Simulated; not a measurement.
# Settings and field gradients in H3OF

Cell: a Materials Project structure (computed, not necessarily an observed phase) whose atoms were relaxed with PBE, the cell held.

Space group Pnma (No. 62); a = 5.8921, b = 4.1712, c = 6.1026 Å.

```csv
site,Wyckoff,site symmetry,x,y,z
H1,4c,.m.,0.8022,0.2500,0.5411
H5,8d,1,0.1013,0.5458,0.2409
O,4c,.m.,0.5775,0.7500,0.1652
F,4c,.m.,0.6344,0.2500,0.3734
```

One atom of each set is listed.

Reference run. All values are calculated (DFT, PBE, plane waves and PAW, scalar-relativistic, 420 eV cutoff, Γ-centred 4×5×4 k-points, Fermi–Dirac smearing 0.02 eV), not measured.

It gives V_zz (10²¹ V/m²) O -11.63 (η 0.03), F -6.73 (η 0.06), H5 1.88 (η 0.15), among others. Each of these runs changes the input as listed (caps on SCF iterations aside):

A. scf.occupations.method: fermi_dirac → methfessel_paxton; scf.occupations.width: 0.02 → 0.001
B. hamiltonian.pseudopotentials: {kind: paw} → {kind: paw, source: jth}; scf.convergence.dr2_threshold: not typed → 1e-05
C. hamiltonian.xc: pbe → b3-lyp

Q: Which of these changes matter for the gradients?

A: 

```json
{"run": "A", "O V_zz (η)": "-11.63 (0.03)", "F V_zz (η)": "-6.73 (0.06)", "H5 V_zz (η)": "1.88 (0.15)", "largest change of a gradient tensor, all atoms": "0.00", "note": "converged"}
{"run": "B", "O V_zz (η)": "-11.42 (0.03)", "F V_zz (η)": "-6.73 (0.06)", "H5 V_zz (η)": "1.83 (0.15)", "largest change of a gradient tensor, all atoms": "0.21", "note": "converged; another set of PAW files; cutoff taken 1500 eV"}
{"run": "C", "O V_zz (η)": "–", "F V_zz (η)": "–", "H5 V_zz (η)": "–", "largest change of a gradient tensor, all atoms": "–", "note": "refused: hamiltonian.xc: unknown variant `b3-lyp`"}
```

Run B moves them most, on O (V_zz from -11.63 to -11.42); against its own size the tensor moves most on H1 among sites above 0.3 (by 0.05, V_zz from 1.84 to 1.79). Run C holds an unknown functional.

Run B changes hamiltonian.pseudopotentials, scf.convergence.dr2_threshold together, so the table can't tell their shares apart.
